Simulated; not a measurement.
Space group P-3m1 (No. 164). a = 4.077 Å, b = 4.077 Å, c = 4.917 Å, α = 90.00°, β = 90.00°, γ = 120.00°
```csv
atom,site,symmetry,x,y,z
Ga,1a,-3m.,0.0000,0.0000,0.0000
Ga,2d,3m.,0.3333,0.6667,0.6397
Ni,2d,3m.,0.3333,0.6667,0.1411
```

Equation of state of this Ga3Ni2 structure (not necessarily the ground state), with shape and atoms relaxed at each volume where symmetry leaves them free. It has no gap at any of these volumes. The calculation used DFT PBE, scalar-relativistic, plane waves, PAW.

Settings: cutoff 420 eV, Γ-centred mesh 12×12×8 on the computed 5-atom cell, Gaussian smearing of 0.10 eV; no spin polarisation.

```csv
V (Å³/atom),E − E(largest V) (meV/atom),P (GPa)
12.457,56.12,21.56
12.882,8.43,14.65
13.307,-22.51,8.88
13.731,-39.42,4.04
14.156,-44.60,0.00
14.581,-39.97,-3.37
15.005,-27.21,-6.15
15.572,0.00,-9.10
```

Question: Fit a third-order Birch–Murnaghan equation to E(V).

Answer: V0 = 14.16 Å³/atom, B0 = 122 GPa, B0' = 5.0.

Time and hardware: 8 of the runs behind this (inputs of 5 atoms) needed 57 to 89 s of wall time each (median 77 s), on 1 to 2 threads of Arm Neoverse V2 or Intel Xeon Platinum 8375C (Ice Lake). The hosts were shared, and the program was a development build.
